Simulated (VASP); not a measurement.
# Li2Se (Fm-3m) in VASP: notebook

The runs below take Li2Se through relaxation of cell and atoms, single point, with PBE.

Program: VASP 6.6.1. These are calculated values, not measurements. Logs are shortened: lines on timing, memory, paths and dates and some standing lists are left out, and cuts for length are marked.

**1. The structure**

Symmetry: Fm-3m, No. 225, cubic system. The conventional cell has a = 6.005 Å, b = 6.005 Å, c = 6.005 Å, α = 90.00°, β = 90.00°, γ = 90.00°. Se (site symmetry m-3m) is surrounded by 8 Li at 2.60 Å. Around Li (site symmetry -43m) lie 4 Se at 2.60 Å.

**2. Relaxation of cell and atoms, PBE**

INCAR reads:

```
SYSTEM = Li2Se
PREC = Accurate
ENCUT = 630
EDIFF = 1E-7
ISMEAR = -1
SIGMA = 0.05
LREAL = .False.
LASPH = .True.
NELM = 60
ALGO = Normal
ISIF = 3
LWAVE = .False.
LCHARG = .False.
GGA = PE
IBRION = 2
NSW = 40
EDIFFG = -0.02
```

KPOINTS reads:

```
Automatic mesh
0
Gamma
  8 8 8
  0 0 0
```

POSCAR reads:

```
Li2Se
1.0
    0.0000000000      3.0025000000      3.0025000000
    3.0025000000      0.0000000000      3.0025000000
    3.0025000000      3.0025000000      0.0000000000
Se Li
1 2
Direct
    0.0000000000      0.0000000000      0.0000000000
    0.7500000000      0.7500000000      0.7500000000
    0.2500000000      0.2500000000      0.2500000000
```

Potentials or basis: VASP PAW PBE potentials, release 64 (Se_GW, Li_GW).

The run is started by

```console
$ cat potpaw_PBE.64/Se_GW/POTCAR potpaw_PBE.64/Li_GW/POTCAR > POTCAR
$ mpirun -np 1 vasp_std > vasp.out
```

OUTCAR:

```text
SYSTEM = Li2Se
   PREC = Accurate
   ENCUT = 630
   EDIFF = 1E-7
   ISMEAR = -1
   LREAL = .False.
   LASPH = .True.
   NELM = 60
   ISIF = 3
   GGA = PE
   IBRION = 2
   NSW = 40
   EDIFFG = -0.02

 ion  position               nearest neighbor table
   1  0.000  0.000  0.000-   2 2.60   3 2.60   2 2.60   2 2.60   2 2.60   3 2.60   3 2.60   3 2.60

   2  0.750  0.750  0.750-   1 2.60   1 2.60   1 2.60   1 2.60   3 3.00   3 3.00   3 3.00   3 3.00
                             3 3.00   3 3.00
   3  0.250  0.250  0.250-   1 2.60   1 2.60   1 2.60   1 2.60   2 3.00   2 3.00   2 3.00   2 3.00
                             2 3.00   2 3.00

  LATTYP: Found a face centered cubic cell.
 ALAT       =     6.0050000000

  Lattice vectors:

 A1 = (   0.0000000000,   3.0025000000,   3.0025000000)
 A2 = (   3.0025000000,   0.0000000000,   3.0025000000)
 A3 = (   3.0025000000,   3.0025000000,   0.0000000000)

Analysis of symmetry for initial positions (statically):
=====================================================================
 Subroutine PRICEL returns:
 Original cell was already a primitive cell.

 Routine SETGRP: Setting up the symmetry group for a
 face centered cubic supercell.

 Subroutine GETGRP returns: Found 48 space group operations
 (whereof 48 operations were pure point group operations)
 out of a pool of 48 trial point group operations.

The static configuration has the point symmetry O_h .

Analysis of symmetry for dynamics (positions and initial velocities):
=====================================================================
 Subroutine PRICEL returns:
 Original cell was already a primitive cell.

 Routine SETGRP: Setting up the symmetry group for a
 face centered cubic supercell.

 Subroutine GETGRP returns: Found 48 space group operations
 (whereof 48 operations were pure point group operations)
 out of a pool of 48 trial point group operations.

The dynamic configuration has the point symmetry O_h .

 Subroutine INISYM returns: Found 48 space group operations
 (whereof 48 operations are pure point group operations),
 and found     1 'primitive' translations

----------------------------------------------------------------------------------------

                                     Primitive cell

  volume of cell :      54.1351

  direct lattice vectors                    reciprocal lattice vectors
     0.000000000  3.002500000  3.002500000    -0.166527893  0.166527893  0.166527893
     3.002500000  0.000000000  3.002500000     0.166527893 -0.166527893  0.166527893
     3.002500000  3.002500000  0.000000000     0.166527893  0.166527893 -0.166527893

  length of vectors
     4.246176221  4.246176221  4.246176221     0.288434772  0.288434772  0.288434772

  position of ions in fractional coordinates (direct lattice)
     0.000000000  0.000000000  0.000000000
     0.750000000  0.750000000  0.750000000
     0.250000000  0.250000000  0.250000000

  ion indices of the primitive-cell ions
   primitive index   ion index
                 1           1
                 2           2
                 3           3

----------------------------------------------------------------------------------------

 KPOINTS: Automatic mesh

Automatic generation of k-mesh.
 Grid dimensions read from file:
 generate k-points for:    8    8    8

 Generating k-lattice:

  Cartesian coordinates                     Fractional coordinates (reciprocal lattice)
    -0.020815987  0.020815987  0.020815987     0.125000000  0.000000000  0.000000000
     0.020815987 -0.020815987  0.020815987     0.000000000  0.125000000  0.000000000
     0.020815987  0.020815987 -0.020815987     0.000000000  0.000000000  0.125000000

  Length of vectors
     0.036054347  0.036054347  0.036054347

  Shift w.r.t. Gamma in fractional coordinates (k-lattice)
     0.000000000  0.000000000  0.000000000

 Subroutine IBZKPT returns following result:
 ===========================================

 Found     29 irreducible k-points:

 Following reciprocal coordinates:
            Coordinates               Weight
  0.000000  0.000000  0.000000      1.000000
  0.125000  0.000000  0.000000      8.000000
  0.250000  0.000000  0.000000      8.000000
  0.375000  0.000000  0.000000      8.000000
  0.500000  0.000000  0.000000      4.000000
  0.125000  0.125000  0.000000      6.000000
[... 16 lines left out ...]
  0.500000  0.250000  0.125000     48.000000
 -0.375000  0.250000  0.125000     24.000000
 [... further k-points ...]
   k-points           NKPTS =     29   k-points in BZ     NKDIM =     29   number of bands    NBANDS=      8
   number of dos      NEDOS =    301   number of ions     NIONS =      3
   total plane-waves  NPLWV =  46656
   dimension x,y,z NGX =    36 NGY =   36 NGZ =   36
   dimension x,y,z NGXF=    72 NGYF=   72 NGZF=   72
   ions per type =               1   2
   NGX,Y,Z   is equivalent  to a cutoff of  14.09, 14.09, 14.09 a.u.
   NGXF,Y,Z  is equivalent  to a cutoff of  28.19, 28.19, 28.19 a.u.
 SYSTEM =  Li2Se
   PREC   = accura    normal or accurate (medium, high low for compatibility)
   ISTART =      0    job   : 0-new  1-cont  2-samecut
   ICHARG =      2    charge: 1-file 2-atom 10-const
   ISPIN  =      1    spin polarized calculation?
   LNONCOLLINEAR =      F non collinear calculations
   LSORBIT =      F    spin-orbit coupling
   LASPH  =      T    aspherical Exc in radial PAW
   ENCUT  =  630.0 eV  46.30 Ry    6.80 a.u.   8.69  8.69  8.69*2*pi/ulx,y,z
   NELM   =     60;   NELMIN=  2; NELMDL= -5     # of ELM steps
   EDIFF  = 0.1E-06   stopping-criterion for ELM
   LREAL  =      F    real-space projection
   EDIFFG = -.2E-01   stopping-criterion for IOM
   NSW    =     40    number of steps for IOM
   IBRION =      2    ionic relax: 0-MD 1-quasi-New 2-CG
   NFREE  =      1    steps in history (QN), initial steepest desc. (CG)
   ISIF   =      3    stress and relaxation
   ISYM   =      2    0-nonsym 1-usesym 2-fastsym
   POTIM  = 0.5000    time-step for ionic-motion
   TEBEG  =    0.0;   TEEND  =   0.0 temperature during run
   PSTRESS=    0.0 pullay stress
   NELECT =       8.0000    total number of electrons
   NUPDOWN=      -1.0000    fix difference up-down
   EMIN   =  10.00;   EMAX   =-10.00  energy-range for DOS
   EFERMI =   0.00;   METHOD = LEGACY
   ISMEAR =    -1;   SIGMA  =   0.05  broadening in eV -4-tet -1-fermi 0-gaus
   EFERMI_NEDOS =   21; number of points for ismear=-14 and -15
   IALGO  =     38    algorithm
   IMIX   =      4    mixing-type and parameters
     AMIX     =   0.40;   BMIX     =  1.00
     AMIX_MAG =   1.60;   BMIX_MAG =  1.00
  volume/ion in A,a.u.               =      18.05       121.77
  Fermi-wavevector in a.u.,A,eV,Ry     =   0.865523  1.635601 10.192527  0.749130
  Thomas-Fermi vector in A             =   1.983778
   LORBIT       =      0    0 simple, 1 ext, 2 COOP (PROOUT), +10 PAW based schemes
   GGA     = PE    functional components
   LHFCALC =     F    Hartree Fock is set to
   AEXX    =    0.0000 exact exchange contribution
   IVDW    =     0    specifies the selected vdW correction
   LEPSILON=     F    determine dielectric tensor
   LRPA    =     F    only Hartree local field effects (RPA)
 conjugate gradient relaxation of ions
 non-spin polarized calculation
  energy-cutoff  :      630.00
  volume of cell :       54.14
 maximum number of plane-waves:      1964
   NGX = 17   NGY = 17   NGZ = 17

 number of electron       8.0000000 magnetization

 Free energy of the ion-electron system (eV)
  ---------------------------------------------------
  ext. energy  EPLUGINS =         0.00000000
  ---------------------------------------------------
  free energy    TOTEN  =       -11.11758935 eV

  energy without entropy =      -11.11758935  energy(sigma->0) =      -11.11758935

 E-fermi :   0.4056     XC(G=0):  -8.0583

 val. band max:       -0.6429384764   @ k =   0.0000   0.0000   0.0000
 cond. band min:       2.3304882661   @ k =   0.5000   0.5000   0.0000
 fundamental gap:      2.9734267425
 Fermi energy:         0.4055501957

 k-point     1 :       0.0000    0.0000    0.0000
  band No.  band energies     occupation
      1     -12.0412      2.00000
      2      -0.6429      2.00000
      3      -0.6429      2.00000
      4      -0.6429      2.00000
      5       2.7291      0.00000
      6       4.9800      0.00000
      7       4.9800      0.00000
      8       4.9800      0.00000

 k-point     2 :       0.1250    0.0000    0.0000
  band No.  band energies     occupation
      1     -11.9920      2.00000
      2      -1.2956      2.00000
      3      -0.7349      2.00000
      4      -0.7349      2.00000
      5       3.2206      0.00000
      6       5.2085      0.00000
      7       5.2085      0.00000
      8       5.3428      0.00000

 k-point     3 :       0.2500    0.0000    0.0000
  band No.  band energies     occupation
      1     -11.8670      2.00000
      2      -2.4011      2.00000
      3      -0.9324      2.00000
      4      -0.9324      2.00000
      5       3.8726      0.00000
      6       5.5201      0.00000
      7       5.5201      0.00000
      8       6.2407      0.00000

 k-point     4 :       0.3750    0.0000    0.0000
  band No.  band energies     occupation
      1     -11.7317      2.00000
      2      -3.2400      2.00000
      3      -1.1034      2.00000
      4      -1.1034      2.00000
      5       4.2956      0.00000
      6       5.4254      0.00000
      7       5.4254      0.00000
      8       7.0220      0.00000

 k-point     5 :       0.5000    0.0000    0.0000
  band No.  band energies     occupation
      1     -11.6722      2.00000
      2      -3.5472      2.00000
      3      -1.1682      2.00000
      4      -1.1682      2.00000
      5       4.4521      0.00000
      6       5.3170      0.00000
      7       5.3170      0.00000
      8       7.3026      0.00000

 k-point     6 :       0.1250    0.1250    0.0000
  band No.  band energies     occupation
      1     -11.9758      2.00000
      2      -1.2033      2.00000
      3      -0.9222      2.00000
      4      -0.9222      2.00000
      5       3.3850      0.00000
      6       5.0580      0.00000
      7       5.4898      0.00000
      8       5.4898      0.00000

 k-point     7 :       0.2500    0.1250    0.0000
  band No.  band energies     occupation
      1     -11.8763      2.00000
      2      -2.0724      2.00000
      3      -1.1688      2.00000
      4      -1.0450      2.00000
      5       3.8807      0.00000
      6       5.3731      0.00000
      7       5.9091      0.00000
      8       5.9522      0.00000
[... 133 lines left out ...]
 k-point    20 :      -0.3750    0.3750    0.0000
  band No.  band energies     occupation
      1     -11.5649      2.00000
      2      -2.7310      2.00000
      3      -2.7085      2.00000
      4      -1.8107      2.00000
      5       3.4599      0.00000
      6       6.5918      0.00000
      7       7.7963      0.00000
      8       8.2857      0.00000

 k-point    21 :       0.5000    0.5000    0.0000
  band No.  band energies     occupation
      1     -11.5603      2.00000
      2      -2.9239      2.00000
      3      -2.0776      2.00000
      4      -2.0776      2.00000
      5       2.3305      0.00000
      6       5.5174      0.00000
      7       9.6682      0.00000
      8       9.6682      0.00000

 k-point    22 :       0.3750    0.2500    0.1250
  band No.  band energies     occupation
      1     -11.7725      2.00000
      2      -2.5303      2.00000
      3      -1.6671      2.00000
      4      -1.1874      2.00000
      5       4.1665      0.00000
      6       5.6971      0.00000
      7       5.7401      0.00000
      8       6.8344      0.00000

 k-point    23 :       0.5000    0.2500    0.1250
  band No.  band energies     occupation
      1     -11.6619      2.00000
      2      -3.0368      2.00000
      3      -1.9172      2.00000
      4      -1.4282      2.00000
      5       4.5390      0.00000
      6       5.3421      0.00000
      7       6.5961      0.00000
      8       7.1120      0.00000

 k-point    24 :      -0.3750    0.2500    0.1250
  band No.  band energies     occupation
      1     -11.6138      2.00000
      2      -3.2534      2.00000
      3      -1.9497      2.00000
      4      -1.5705      2.00000
      5       4.7643      0.00000
      6       5.1075      0.00000
      7       6.9975      0.00000
      8       7.7190      0.00000

 [... further k-points ...]

------------------------ aborting loop because EDIFF is reached ----------------------------------------

  FORCE on cell =-STRESS in cart. coord.  units (eV):
  Direction    XX          YY          ZZ          XY          YZ          ZX
  --------------------------------------------------------------------------------------
  -------------------------------------------------------------------------------------
  Total        0.0365946      0.0365946      0.0365946      0.0000000     -0.0000000     -0.0000000
  in kB        1.0830508      1.0830508      1.0830508      0.0000000     -0.0000000     -0.0000000
  external PRESSURE =       1.0830508 kB  Pullay stress =       0.0000000 kB

 VOLUME and BASIS-vectors are now :
 -----------------------------------------------------------------------------
  energy-cutoff  :      630.00
  volume of cell :       54.14
      direct lattice vectors                 reciprocal lattice vectors
     0.000000000  3.002500000  3.002500000    -0.166527893  0.166527893  0.166527893
     3.002500000  0.000000000  3.002500000     0.166527893 -0.166527893  0.166527893
     3.002500000  3.002500000  0.000000000     0.166527893  0.166527893 -0.166527893

 POSITION                                       TOTAL-FORCE (eV/Angst)
 -----------------------------------------------------------------------------------
      0.00000      0.00000      0.00000        -0.000000     -0.000000     -0.000000
      4.50375      4.50375      4.50375        -0.000000     -0.000000     -0.000000
      1.50125      1.50125      1.50125         0.000000      0.000000      0.000000
 -----------------------------------------------------------------------------------
    total drift:                               -0.000000     -0.000000     -0.000000

  FREE ENERGIE OF THE ION-ELECTRON SYSTEM (eV)
  ---------------------------------------------------
  free  energy   TOTEN  =       -11.1175893479 eV

  energy  without entropy=      -11.1175893478  energy(sigma->0) =      -11.11758935

 reached required accuracy - stopping structural energy minimisation
```

Run time: 32 s. Hardware: 1 thread of Intel Xeon Platinum 8175M at 2.50GHz (Skylake/Cascade Lake), shared host; peak memory 0.21 GiB.

Results:

```
Free energy             : -11.1176 eV
Pressure after relaxing : 0.1 GPa
Band gap on the k mesh  : 2.97 eV, indirect (least direct gap 3.37 eV)
```

Final structure:
```
Se Li
1.0
     0.00000    3.00250    3.00250
     3.00250    0.00000    3.00250
     3.00250    3.00250    0.00000
Se Li
1 2
Direct
  0.00000 0.00000 0.00000
  0.75000 0.75000 0.75000
  0.25000 0.25000 0.25000
```

Levels at points of the mesh, in eV from the valence-band top:
| k point | band 1 | band 2 | band 3 | band 4 | band 5 | band 6 | band 7 | band 8 |
| --- | --- | --- | --- | --- | --- | --- | --- | --- |
| (0.00, 0.00, 0.00) | -11.40 | 0.00 | 0.00 | 0.00 | 3.37 | 5.62 | 5.62 | 5.62 |
| (0.50, 0.00, 0.00) | -11.03 | -2.90 | -0.53 | -0.53 | 5.09 | 5.96 | 5.96 | 7.95 |
| (0.50, 0.50, 0.00) | -10.92 | -2.28 | -1.43 | -1.43 | 2.97 | 6.16 | 10.31 | 10.31 |

Caveat: the relaxation stopped at its first step, so nothing moved.

**3. Single point, PBE**

INCAR reads:

```
SYSTEM = Li2Se
PREC = Accurate ; ENCUT = 520
EDIFF = 1E-7 ; ISMEAR = 0
SIGMA = 0.011 ; LREAL = .FALSE.
LASPH = .TRUE. ; NELM = 100
ALGO = Normal ; ISIF = 2
LWAVE = .FALSE. ; LCHARG = .FALSE.
GGA = PE ; NBANDS = 13
```

KPOINTS reads:

```
Automatic mesh
0
G
  8 8 8
  0 0 0
```

POSCAR is that of step 2.

Potentials or basis: VASP PAW PBE potentials, release 64 (Se, Li_sv).

The run is started by

```console
$ cat potpaw_PBE.64/Se/POTCAR potpaw_PBE.64/Li_sv/POTCAR > POTCAR
$ mpirun -np 1 vasp_std > vasp.out
```

Run time: 8.5 s. Hardware: 1 thread of Intel Xeon 6975P-C (Granite Rapids), shared host; peak memory 0.17 GiB.

Results (log left out):

```
Free energy            : -11.1330 eV
Band gap on the k mesh : 2.97 eV, indirect (least direct gap 3.39 eV)
```

Levels at points of the mesh, in eV from the valence-band top:
| k point | band 4 | band 5 | band 6 | band 7 | band 8 | band 9 |
| --- | --- | --- | --- | --- | --- | --- |
| (0.00, 0.00, 0.00) | 0.00 | 0.00 | 0.00 | 3.39 | 5.62 | 5.62 |
| (0.50, 0.00, 0.00) | -2.90 | -0.53 | -0.53 | 5.11 | 5.96 | 5.96 |
| (0.50, 0.50, 0.00) | -2.27 | -1.44 | -1.44 | 2.97 | 6.18 | 10.31 |

Caveat: the cutoff is under 1.25 times the usual one of these potentials, so pressure, stress and relaxed cells hold a basis-set (Pulay) error.

**4. For comparison**

An earlier run on the cell as given: functional PBE; potentials or basis VASP PAW PBE potentials, release 64 (Se, Li_sv); cutoff 520 eV; k mesh 8 × 8 × 8; occupations fermi-dirac, width 0.05 eV; no spin polarisation.

* Band gap on the k mesh: 2.97 eV, indirect (least direct gap 3.39 eV)

**5. Summary**

| task | potentials or basis | cell | cutoff (eV) | smearing | gap on the mesh (eV) |
| --- | --- | --- | --- | --- | --- |
| relaxation of cell and atoms | VASP PAW PBE potentials, release 64 (Se_GW, Li_GW) | relaxed | 630 | fermi-dirac 0.05 eV | 2.97 |
| single point | VASP PAW PBE potentials, release 64 (Se, Li_sv) | as given | 520 | gaussian 0.011 eV | 2.97 |
| single point | VASP PAW PBE potentials, release 64 (Se, Li_sv) | as given | 520 | fermi-dirac 0.05 eV | 2.97 |

Alike in all rows: level PBE; no spin polarisation; k mesh 8 × 8 × 8.

Caveats: the cutoff is under 1.25 times the usual one of these potentials, so pressure, stress and relaxed cells hold a basis-set (Pulay) error (some runs); the relaxation stopped at its first step, so nothing moved (some runs).

Total energies depend on the potentials used, so only differences within one code and one set of settings carry meaning.
